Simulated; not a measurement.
A point defect in GaN

These are results of DFT PBEsol, scalar-relativistic, plane waves, PAW, not measurements. Run with 420 eV cutoff, 2×2×2 k-mesh, shifted by half a step, Gaussian smearing of 0.01 eV, collinear spin in charge 0 alone.

Host crystal, relaxed:

```cif
data_structure
_symmetry_space_group_name_H-M 'P 1'
_symmetry_Int_Tables_number 1
_cell_length_a 3.1828
_cell_length_b 3.1828
_cell_length_c 5.1852
_cell_angle_alpha 90.000
_cell_angle_beta 90.000
_cell_angle_gamma 120.000
_cell_volume 45.49
loop_
_atom_site_label
_atom_site_type_symbol
_atom_site_fract_x
_atom_site_fract_y
_atom_site_fract_z
_atom_site_occupancy
Ga1 Ga 0.66667 0.33333 0.49918 1
Ga2 Ga 0.33333 0.66667 0.99918 1
N1 N 0.66667 0.33333 0.87582 1
N2 N 0.33333 0.66667 0.37582 1
```

Supercell of 36 atoms, rows in host cell vectors: 2 1 -1; -1 -2 -1; -1 1 -1. Atoms relax at the host's cell from a start displaced at random by 0.06 Å near the defect, so other minima may exist. The cell is small, so energies carry finite-size errors of tenths of an eV. The host's Kohn–Sham gap is 1.88 eV. Atoms are taken from and returned to the elements' standard states. Charged cells are corrected for image charges with the computed static dielectric tensor (mean 10.5) and aligned with the host's potential at far atoms (alignment terms reach 0.02 eV; the program doubts the alignment in some charges, where it is up to 0.02 eV). No band-filling term is added, and the Fermi level counts from the host's valence band top.

The defect is a foreign atom on a N site at (0.667, 0.333, 0.876) of the host cell.

```json
{"charge": "0", "E_f at the valence band top (eV)": "3.71", "over the neutral state (eV)": "0.00", "moment (μB)": "0.50", "largest move (Å)": "0.03", "atoms near the site": "1 Ga at 1.94 Å, 3 Ga at 1.96 Å"}
{"charge": "-1", "E_f at the valence band top (eV)": "4.14", "over the neutral state (eV)": "0.43", "moment (μB)": "0.00", "largest move (Å)": "0.03", "atoms near the site": "3 Ga at 1.92 Å, 1 Ga at 1.93 Å"}
```

Among the charges computed the stable one is 0 at the valence band top, changing to -1 at 0.43 eV. In charge 0 the cell has partly filled bands: a level of the defect may be part filled, the carrier may sit in the host's bands, or levels may cross between the k points, so transitions that involve it are doubtful. Fractional moments come from partly filled bands of the small cell.

Problem. Which element is it? Judge by the nearest distance in charge 0 and covalent radii.
A. Ni
B. C
C. P
D. Si
E. Ba

Solution. B. The nearest neighbour is Ga at 1.94 Å, and the summed covalent radii with Ga are 3.37 Å for Ba, 1.98 Å for C, 2.46 Å for Ni, 2.29 Å for P, 2.33 Å for Si, so C fits best. Bonds can miss such sums by a tenth of an ångström or more.

Cost: 3 runs of about 40 core-minutes in all, on AMD EPYC (Zen 3) (shared hosts).